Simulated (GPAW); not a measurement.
Ti3Si:

```
Ti Si
1.0
     0.00000    3.14436    3.14436
     3.14436    0.00000    3.14436
     3.14436    3.14436    0.00000
Ti Si
3 1
Direct
  0.00000 0.00000 0.00000
  0.25000 0.25000 0.25000
  0.75000 0.75000 0.75000
  0.50000 0.50000 0.50000
```

The cell comes from a database or a generator and needn't be the stable form of this composition.

- Program: GPAW 26.7.0
- Task: relaxation of cell and atoms
- Functional: PBEsol
- Dispersion: D3(BJ)
- Potentials or basis: PAW data sets generated in the run's folder for this functional
- Cutoff: 600 eV
- Basis: pw
- k mesh: 7 × 7 × 7
- Occupations: fermi-dirac, width 0.05 eV
- Spin: no spin polarisation

At the start: pressure -11.2 GPa; volume 15.54 Å³/atom.

Q: Where does the relaxation end?

A: Over 4 steps the energy falls by 40.9 meV/atom and the volume is 14.31 Å³/atom (-8.0 %); space group Fm-3m (No. 225, to 0.05 Å).

The path:
| step | energy change (eV) | largest force (eV/Å) | pressure (GPa) | volume (Å³) |
| --- | --- | --- | --- | --- |
| 1 | 0.0000 | 0.0000 | -11.16 | 62.18 |
| 2 | -0.0442 | 0.0000 | -9.83 | 61.46 |
| 3 | -0.1608 | 0.0000 | 0.97 | 56.85 |
| 4 | -0.1636 | 0.0000 | -0.06 | 57.22 |

Final structure:
```
Ti Si
1.0
     0.00000    3.05855    3.05855
     3.05855    0.00000    3.05855
     3.05855    3.05855    0.00000
Ti Si
3 1
Direct
  0.00000 0.00000 0.00000
  0.25000 0.25000 0.25000
  0.75000 0.75000 0.75000
  0.50000 0.50000 0.50000
```

Caveat: the real-space grid changes only in steps as the cell moves; pairwise dispersion overbinds metals, which lowers pressure and volume.

Timing: the PBEsol+D3(BJ) cell relaxation behind this (4 atoms in its input) took 2.2 min of wall time on one thread of Arm Neoverse V2. The host was shared, so the time is rough.
